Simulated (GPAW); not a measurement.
# RbMgF3 (Pm-3m) in GPAW: convergence with plane-wave cutoff (eV)

Aim: find how far plane-wave cutoff (eV) must go before the results for RbMgF3 settle, at PBE. This setting moves, with any that are tied to it; all else stays.

Program: GPAW 26.7.0. These are calculated values, not measurements. Logs are shortened: lines on timing, memory, paths and dates and some standing lists are left out, and cuts for length are marked. The log counts tension as positive stress, the text compression.

**1. Starting point**

The structure is cubic, space group Pm-3m (No. 221). Conventional cell: a = 4.057 Å, b = 4.057 Å, c = 4.057 Å, α = 90.00°, β = 90.00°, γ = 90.00°. Rb (site symmetry m-3m) has 12 F at 2.87 Å as nearest neighbours. Mg (site symmetry m-3m) is surrounded by 6 F at 2.03 Å. F (site symmetry 4/mmm) has 2 Mg at 2.03 Å as nearest neighbours.

The cell comes from a database or a generator and needn't be the stable form of this composition.

**2. With plane-wave cutoff (eV) 300**

run.py

```python
from ase.dft.bandgap import bandgap
from ase.io import read, write
from ase.units import GPa
from gpaw import GPAW, PW

atoms = read('POSCAR')

calc = GPAW(mode=PW(300),
            xc='PBE',
            kpts={'size': (5, 5, 5), 'gamma': True},
            occupations={'name': 'fermi-dirac', 'width': 0.05},
            nbands=34,
            convergence={'density': 1e-05, 'energy': 1e-05},
            maxiter=100,
            txt='gpaw.txt')
atoms.calc = calc
energy = atoms.get_potential_energy()
forces = atoms.get_forces()
stress = atoms.get_stress()
calc.write('gs.gpw')
write('result.traj', atoms)
print(f'Energy: {energy:.6f} eV')
print('Forces (eV/A):')
print(forces.round(4))
print('Stress (GPa):', (stress / GPa).round(3))
print('Fermi level:', round(calc.get_fermi_level(), 4), 'eV')
print(f'Gap: {bandgap(calc)[0]:.4f} eV, direct: {bandgap(calc, direct=True)[0]:.4f} eV')
```

POSCAR

```
RbMgF3
1.0
    4.0569340000      0.0000000000      0.0000000000
    0.0000000000      4.0569340000      0.0000000000
    0.0000000000      0.0000000000      4.0569340000
Rb Mg F
1 1 3
Direct
    0.0000000000      0.0000000000      0.0000000000
    0.5000000000      0.5000000000      0.5000000000
    0.5000000000      0.5000000000      0.0000000000
    0.5000000000      0.0000000000      0.5000000000
    0.0000000000      0.5000000000      0.5000000000
```

Potentials or basis: GPAW PAW data sets (gpaw-data 1.2.1), pw.

Launch:

```bash
> OMP_NUM_THREADS=1 python run.py
```

gpaw.txt:

```text
__  _  _
 | _ |_)|_||  |
 |__||  | ||/\| - 26.7.0

Input parameters:
  mode=PW(ecut=300.0),
  convergence={'density': 1e-05, 'energy': 1e-05},
  kpts=MonkhorstPack(size=(5, 5, 5), gamma=True),
  maxiter=100,
  nbands=34,
  occupations=Occupations(name='fermi-dirac', width=0.05),
  xc=XC(name='PBE')

Diagonalizing LCAO Hamiltonian
Converting LCAO to pw mode
   .---------.
  /|         |
 * |         |
 |F|   Mg    |
 | |         |
 | .--F------.
 |/    F    /
 Rb--------*

Atoms  # Å, Bohr magnetons
|   | symbol |        x |        y |        z |    initial magnetic moments |
|---|--------|----------|----------|----------|-----------------------------|
| 0 |     Rb | 0.000000 | 0.000000 | 0.000000 | ( 0.0000,  0.0000,  0.0000) |
| 1 |     Mg | 2.028467 | 2.028467 | 2.028467 | ( 0.0000,  0.0000,  0.0000) |
| 2 |      F | 2.028467 | 2.028467 | 0.000000 | ( 0.0000,  0.0000,  0.0000) |
| 3 |      F | 2.028467 | 0.000000 | 2.028467 | ( 0.0000,  0.0000,  0.0000) |
| 4 |      F | 0.000000 | 2.028467 | 2.028467 | ( 0.0000,  0.0000,  0.0000) |

Unit cell  # Å
| periodic |        x |        y |        z |  lengths |    angles |
|----------|----------|----------|----------|----------|-----------|
|      yes | 4.056934 | 0.000000 | 0.000000 | 4.056934 | 90.000000 |
|      yes | 0.000000 | 4.056934 | 0.000000 | 4.056934 | 90.000000 |
|      yes | 0.000000 | 0.000000 | 4.056934 | 4.056934 | 90.000000 |

Number of symmetries: 48
Symmetry operations  # r_c * U_cc + t_c -> r_c
|    | kind |            matrix            |
|----|------|------------------------------|
|  0 |  E   |  1, 0, 0,  0, 1, 0,  0, 0, 1 |
|  1 |  σ   |  1, 0, 0,  0, 1, 0,  0, 0,-1 |
|  2 |  σ   |  1, 0, 0,  0, 0, 1,  0, 1, 0 |
|  3 |  C4  |  1, 0, 0,  0, 0, 1,  0,-1, 0 |
|  4 |  C4  |  1, 0, 0,  0, 0,-1,  0, 1, 0 |
|  5 |  σ   |  1, 0, 0,  0, 0,-1,  0,-1, 0 |
|  6 |  σ   |  1, 0, 0,  0,-1, 0,  0, 0, 1 |
|  7 |  C2  |  1, 0, 0,  0,-1, 0,  0, 0,-1 |
|  8 |  σ   |  0, 1, 0,  1, 0, 0,  0, 0, 1 |
|  9 |  C2  |  0, 1, 0,  1, 0, 0,  0, 0,-1 |
| 10 |  C3  |  0, 1, 0,  0, 0, 1,  1, 0, 0 |
| 11 |  S6  |  0, 1, 0,  0, 0, 1, -1, 0, 0 |
| 12 |  S6  |  0, 1, 0,  0, 0,-1,  1, 0, 0 |
| 13 |  C3  |  0, 1, 0,  0, 0,-1, -1, 0, 0 |
| 14 |  C4  |  0, 1, 0, -1, 0, 0,  0, 0, 1 |
| 15 |  S4  |  0, 1, 0, -1, 0, 0,  0, 0,-1 |
| 16 |  C3  |  0, 0, 1,  1, 0, 0,  0, 1, 0 |
| 17 |  S6  |  0, 0, 1,  1, 0, 0,  0,-1, 0 |
| 18 |  σ   |  0, 0, 1,  0, 1, 0,  1, 0, 0 |
| 19 |  C4  |  0, 0, 1,  0, 1, 0, -1, 0, 0 |
| 20 |  C2  |  0, 0, 1,  0,-1, 0,  1, 0, 0 |
| 21 |  S4  |  0, 0, 1,  0,-1, 0, -1, 0, 0 |
| 22 |  S6  |  0, 0, 1, -1, 0, 0,  0, 1, 0 |
| 23 |  C3  |  0, 0, 1, -1, 0, 0,  0,-1, 0 |
| 24 |  S6  |  0, 0,-1,  1, 0, 0,  0, 1, 0 |
| 25 |  C3  |  0, 0,-1,  1, 0, 0,  0,-1, 0 |
| 26 |  C4  |  0, 0,-1,  0, 1, 0,  1, 0, 0 |
| 27 |  σ   |  0, 0,-1,  0, 1, 0, -1, 0, 0 |
| 28 |  S4  |  0, 0,-1,  0,-1, 0,  1, 0, 0 |
| 29 |  C2  |  0, 0,-1,  0,-1, 0, -1, 0, 0 |
| 30 |  C3  |  0, 0,-1, -1, 0, 0,  0, 1, 0 |
| 31 |  S6  |  0, 0,-1, -1, 0, 0,  0,-1, 0 |
| 32 |  C4  |  0,-1, 0,  1, 0, 0,  0, 0, 1 |
| 33 |  S4  |  0,-1, 0,  1, 0, 0,  0, 0,-1 |
| 34 |  S6  |  0,-1, 0,  0, 0, 1,  1, 0, 0 |
| 35 |  C3  |  0,-1, 0,  0, 0, 1, -1, 0, 0 |
| 36 |  C3  |  0,-1, 0,  0, 0,-1,  1, 0, 0 |
| 37 |  S6  |  0,-1, 0,  0, 0,-1, -1, 0, 0 |
| 38 |  σ   |  0,-1, 0, -1, 0, 0,  0, 0, 1 |
| 39 |  C2  |  0,-1, 0, -1, 0, 0,  0, 0,-1 |
| 40 |  σ   | -1, 0, 0,  0, 1, 0,  0, 0, 1 |
| 41 |  C2  | -1, 0, 0,  0, 1, 0,  0, 0,-1 |
| 42 |  C2  | -1, 0, 0,  0, 0, 1,  0, 1, 0 |
| 43 |  S4  | -1, 0, 0,  0, 0, 1,  0,-1, 0 |
| 44 |  S4  | -1, 0, 0,  0, 0,-1,  0, 1, 0 |
| 45 |  C2  | -1, 0, 0,  0, 0,-1,  0,-1, 0 |
| 46 |  C2  | -1, 0, 0,  0,-1, 0,  0, 0, 1 |
[... 88 lines left out ...]
    |   3s |  2.000 |      -4.705 |    1.090 |
    |   2p |  6.000 |     -46.613 |    1.085 |
    |   3p |  0.000 |      -1.330 |    1.085 |
    |    d |        |       0.000 |    1.037 |

    Using partial waves for Mg as LCAO basis

  F:
    name:    Fluorine
    Z:       9.0
    valence: 7
    core:    2
    charge:  0.0  # [|e|]
    compensation charges:
      type: gauss
      rc: 0.20  # [Å]
      lmax: 2
    cutoffs:
      filter: 1.14  # [Å]
      core: 0.74  # [Å]
    projectors
    | kind |    occ | energy [eV] | rcut [Å] |
    |------|--------|-------------|----------|
    |   2s |  2.000 |     -29.898 |    0.635 |
    |   2p |  5.000 |     -11.110 |    0.635 |
    |    s |        |      -2.687 |    0.635 |
    |    p |        |      16.102 |    0.635 |
    |    d |        |       0.000 |    0.635 |

    Using partial waves for F as LCAO basis

Reference energy: -94695.239668  # eV

eigensolver:
  PPCG
  Converge bands: occupied
  niter=2

density mixing:
  MSR1-Mixer
  Pratt-step length: 0.05
  Maximum mixing coefficient: 0.75
  Old densities: 10
  SVD Regularization: 0.005
  Good broyden scale: 1.0
  Trust region scale: 1.0
  Backstep threshold: 4.0
  History deletion threshold: 6.0
  Fourier metric: weight=20.0, sigma=0.015

occupation numbers:
  Fermi-Dirac:
    width: 0.0500  # eV

poisson solver:
  ecut: 2400.0  # eV

xc functional:
  name: PBE with 2 nearest neighbor stencil

convergence criteria:
- Maximum integral of absolute [dens]ity change: 1e-05 electrons / valence electron
- Maximum [total energy] change in last 3 cyles: 1e-05 eV / valence electron
- Maximum integral of absolute [eigenst]ate change: 4e-08 eV^2 / valence electron
maximum number of iterations: 100

SCF iterations
|iter     | |      energy | eigst |  dens |
|---------|-|-------------|-------|-------|
|iter:   1| |   -1.825454 | -0.21 |       |
|iter:   2| |   -1.766853 | -2.18 | -1.13 |
|iter:   3| |   -1.178428 | -2.14 | -1.16 |
|iter:   4| |   -1.134017 | -2.36 | -1.70 |
|iter:   5| |   -1.127231 | -3.66 | -2.30 |
|iter:   6| |   -1.127402 | -5.20 | -2.89 |
|iter:   7| |   -1.127442c| -6.79 | -3.49 |
|iter:   8| |   -1.127452c| -7.03 | -3.89 |
|iter:   9| |   -1.127452c| -7.59c| -4.96 |
|iter:  10| |   -1.127452c| -8.65c| -5.53c|

Converged in 10 steps
Energy contributions relative to reference atoms: (reference = -94695.239668)

Energy contributions:
  Kinetic:         -70.758164
  Coulomb:          89.066816
  Zero:              0.900153
  External:          0.000000
  Xc:              -20.336257
  Entropy:          -0.000000
  Spinorbit:         0.000000
  ----------------------------
  Free energy:      -1.127452
  Extrapolated:     -1.127452

dipole moment: (-28.014242, -28.014242, -28.014242)  # |e|*Ang

Fermi level: 3.320
Eigenvalues  # (at kpt = [0.000, 0.000, 0.000])
| band index |      eig [eV] | occ [0-2] |
|------------|---------------|-----------|
|          0 |       -70.108 |     2.000 |
|        ... |               |           |
|         12 |        -1.045 |     2.000 |
|         13 |        -1.045 |     2.000 |
|         14 |         0.584 |     2.000 |
|         15 |         0.584 |     2.000 |
|         16 |         0.584 |     2.000 |
|         17 |         1.139 |     2.000 |
[... 8 lines left out ...]
|         26 |        14.786 |     0.000 |
|         27 |        18.015 |     0.000 |
|        ... |               |           |
|         33 |        24.847 |     0.000 |

Gap: 6.878 eV
Transition (v -> c):
  (s=0, k=0, n=19, [0.00, 0.00, 0.00]) -> (s=0, k=0, n=20, [0.00, 0.00, 0.00])
No difference between direct/indirect transitions

Forces  # eV/Ang
|       x |        y |       z |
|---------|----------|---------|
| 0.00000 | -0.00000 | 0.00000 |  # Rb   0
| 0.00000 |  0.00000 | 0.00000 |  # Mg   1
| 0.00000 | -0.00000 | 0.00000 |  # F    2
| 0.00000 |  0.00000 | 0.00000 |  # F    3
| 0.00000 |  0.00000 | 0.00000 |  # F    4

Stress tensor  # eV/Ang^3
|        x |        y |        z |
|----------|----------|----------|
| 1.157577 | 0.000000 | 0.000000 |
| 0.000000 | 1.157577 | 0.000000 |
| 0.000000 | 0.000000 | 1.157577 |

# Writing to gs.gpw (mode='')
```

Wall time 13 s (1 thread of Intel Xeon Platinum 8259CL at 2.50GHz (Skylake/Cascade Lake), shared host); peak memory 0.14 GiB.

What came out:

* Free energy: -1.1275 eV
* Pressure: -185.5 GPa
* Band gap on the k mesh: 6.88 eV, direct

**3. With plane-wave cutoff (eV) 350**

Changes to run.py since step 2:

```diff
@@ -7,3 +7,3 @@
 
-calc = GPAW(mode=PW(300),
+calc = GPAW(mode=PW(350),
             xc='PBE',
```

POSCAR is that of step 2.

Potentials or basis: GPAW PAW data sets (gpaw-data 1.2.1), pw.

Launch:

```bash
> OMP_NUM_THREADS=1 python run.py
```

Run time: 16 s. Hardware: 1 thread of Intel Xeon Platinum 8259CL at 2.50GHz (Skylake/Cascade Lake), shared host; peak memory 0.14 GiB.

What came out:

- Free energy: -14.9824 eV
- Pressure: -92.1 GPa
- Band gap on the k mesh: 7.30 eV, indirect (least direct gap 7.50 eV)

**4. With plane-wave cutoff (eV) 400**

Changes to run.py since step 3:

```diff
@@ -7,3 +7,3 @@
 
-calc = GPAW(mode=PW(350),
+calc = GPAW(mode=PW(400),
             xc='PBE',
```

POSCAR is that of step 3.

Launch:

```bash
> OMP_NUM_THREADS=1 python run.py
```

Run time: 13 s. Hardware: 1 thread of Intel Xeon Platinum 8259CL at 2.50GHz (Skylake/Cascade Lake), shared host; peak memory 0.15 GiB.

What came out:

```yaml
Free_energy: -20.6667 eV
Pressure: -40.7 GPa
Band_gap_on_the_k_mesh: 7.36 eV, indirect (least direct gap 7.50 eV)
```

**5. With plane-wave cutoff (eV) 500**

Changes to run.py since step 4:

```diff
@@ -7,3 +7,3 @@
 
-calc = GPAW(mode=PW(400),
+calc = GPAW(mode=PW(500),
             xc='PBE',
```

POSCAR is that of step 4.

Launch:

```bash
> OMP_NUM_THREADS=1 python run.py
```

It took 15 s on 1 thread of Intel Xeon Platinum 8259CL at 2.50GHz (Skylake/Cascade Lake), shared host; peak memory 0.16 GiB.

What came out:

```
Free energy            : -23.6469 eV
Pressure               : -2.2 GPa
Band gap on the k mesh : 7.41 eV, indirect (least direct gap 7.52 eV)
```

**6. With plane-wave cutoff (eV) 600**

Changes to run.py since step 5:

```diff
@@ -7,3 +7,3 @@
 
-calc = GPAW(mode=PW(500),
+calc = GPAW(mode=PW(600),
             xc='PBE',
```

POSCAR is that of step 5.

Potentials or basis: GPAW PAW data sets (gpaw-data 1.2.1), pw.

Launch:

```bash
> OMP_NUM_THREADS=1 python run.py
```

Run time: 21 s. Hardware: 1 thread of Intel Xeon Platinum 8259CL at 2.50GHz (Skylake/Cascade Lake), shared host; peak memory 0.17 GiB.

Results (log left out):

| Quantity | Value |
| --- | --- |
| Free energy | -23.9006 eV |
| Pressure | 3.9 GPa |
| Band gap on the k mesh | 7.41 eV, indirect (least direct gap 7.52 eV) |

**7. With plane-wave cutoff (eV) 700**

Changes to run.py since step 6:

```diff
@@ -7,3 +7,3 @@
 
-calc = GPAW(mode=PW(600),
+calc = GPAW(mode=PW(700),
             xc='PBE',
```

POSCAR is that of step 6.

Launch:

```bash
> OMP_NUM_THREADS=1 python run.py
```

It took 21 s on 1 thread of Intel Xeon Platinum 8259CL at 2.50GHz (Skylake/Cascade Lake), shared host; peak memory 0.18 GiB.

It converged, with:

* Free energy: -23.9398 eV
* Pressure: 3.3 GPa
* Band gap on the k mesh: 7.41 eV, indirect (least direct gap 7.52 eV)

**8. With plane-wave cutoff (eV) 800**

Changes to run.py since step 7:

```diff
@@ -7,3 +7,3 @@
 
-calc = GPAW(mode=PW(700),
+calc = GPAW(mode=PW(800),
             xc='PBE',
```

POSCAR is that of step 7.

Launch:

```bash
> OMP_NUM_THREADS=1 python run.py
```

Run time: 34 s. Hardware: 1 thread of Intel Xeon Platinum 8259CL at 2.50GHz (Skylake/Cascade Lake), shared host; peak memory 0.19 GiB.

It converged, with:

- Free energy: -24.0362 eV
- Pressure: 2.7 GPa
- Band gap on the k mesh: 7.41 eV, indirect (least direct gap 7.52 eV)

**9. With plane-wave cutoff (eV) 1000**

Changes to run.py since step 8:

```diff
@@ -7,3 +7,3 @@
 
-calc = GPAW(mode=PW(800),
+calc = GPAW(mode=PW(1000),
             xc='PBE',
```

POSCAR is that of step 8.

Potentials or basis: GPAW PAW data sets (gpaw-data 1.2.1), pw.

Launch:

```bash
> OMP_NUM_THREADS=1 python run.py
```

It took 44 s on 1 thread of Intel Xeon Platinum 8259CL at 2.50GHz (Skylake/Cascade Lake), shared host; peak memory 0.22 GiB.

The run converged. Its results:

```yaml
Free_energy: -24.2239 eV
Pressure: 3.1 GPa
Band_gap_on_the_k_mesh: 7.42 eV, indirect (least direct gap 7.53 eV)
```

**10. With plane-wave cutoff (eV) 1200**

Changes to run.py since step 9:

```diff
@@ -7,3 +7,3 @@
 
-calc = GPAW(mode=PW(1000),
+calc = GPAW(mode=PW(1200),
             xc='PBE',
```

POSCAR is that of step 9.

Launch:

```bash
> OMP_NUM_THREADS=1 python run.py
```

Run time: 61 s. Hardware: 1 thread of Intel Xeon Platinum 8259CL at 2.50GHz (Skylake/Cascade Lake), shared host; peak memory 0.27 GiB.

Results (log left out):

```yaml
Free_energy: -24.2969 eV
Pressure: 3.8 GPa
Band_gap_on_the_k_mesh: 7.42 eV, indirect (least direct gap 7.53 eV)
```

**11. The series at a glance**

```
plane-wave cutoff (eV)  energy less the tightest run, at zero smearing (meV/atom)  pressure (GPa)  gap on the mesh (eV)  SCF cycles  CPU time (s)  peak memory (GiB)
                   300                                                    4633.88         -185.46                 6.878          10            13               0.14
                   350                                                    1862.90          -92.14                 7.300           9            16               0.14
                   400                                                     726.03          -40.70                 7.365           9            13               0.15
                   500                                                     129.99           -2.21                 7.405           9            15               0.16
                   600                                                      79.24            3.87                 7.411          10            21               0.17
                   700                                                      71.41            3.32                 7.409          10            21               0.18
                   800                                                      52.13            2.67                 7.410           9            34               0.19
                  1000                                                      14.59            3.08                 7.415           9            44               0.22
                  1200                                                       0.00            3.77                 7.416           9            61               0.27
```

Against the tightest run, the gap on the mesh stays within 0.01 eV from 600 on. Not settled before the last step: the energy (to 1 meV/atom), the pressure (to 0.1 GPa). The tightest run that finished is the yardstick and may itself not be fully converged.

Caveats: an odd mesh through Γ misses points on the zone boundary, where band edges often lie.
